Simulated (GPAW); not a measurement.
TaF3:

```
Ta F
1.0
     3.90120    0.00000    0.00000
     0.00000    3.90120    0.00000
     0.00000    0.00000    3.90120
Ta F
1 3
Direct
  0.00000 0.00000 0.00000
  0.00000 0.00000 0.50000
  0.00000 0.50000 0.00000
  0.50000 0.00000 0.00000
```

* Program: GPAW 26.7.0
* Task: single point
* Functional: PBE
* Potentials or basis: GPAW PAW data sets (gpaw-data 1.2.1)
* Cutoff: 800 eV
* Basis: pw
* k mesh: 7 × 7 × 7
* Occupations: fermi-dirac, width 0.05 eV
* Spin: no spin polarisation

On this cell: pressure 24.8 GPa; largest force zero by symmetry; band gap on the k mesh none (metal or under the smearing width).

The same run follows on a disturbed copy (atoms moved at random, drawn with an rms of 0.05 Å):

```xyz
4
Lattice="3.9012 0.0000 0.0000 0.0000 3.9012 0.0000 0.0000 0.0000 3.9012" Properties=species:S:1:pos:R:3 pbc="T T T"
Ta   -0.0453   -0.0278   -0.0058
F    -0.0072   -0.0423    1.9754
F    -0.0153    1.9769    0.0355
F     1.9171   -0.0592    0.0301
```

Question: What does the disturbed cell give?

Answer: The energy (extrapolated to zero smearing) moves by +21.1 meV/atom; pressure 25.3 GPa; largest force 2.367 eV/Å; band gap on the k mesh none (metal or under the smearing width).

Forces in eV/Å, atoms in the order of the input:
```
Ta   0.605  1.871  1.318
F   -0.109  0.068 -1.111
F   -0.086 -2.051 -0.108
F   -0.410  0.112 -0.100
```

Stress tensor (GPa, compression positive):
```
24.84 -0.07 -0.21
-0.07 25.94 -0.15
-0.21 -0.15 25.16
```

Caveats: so large a pressure means that the cell lies far from this level's equilibrium, or that cutoff or potentials fall short (some runs).

Time and hardware: of two timed runs behind this (PBE single point; inputs of 4 atoms), the shorter needed 36 s of wall time and the longer 5.2 min, on one thread of Arm Neoverse V1. The hosts were shared with other jobs.
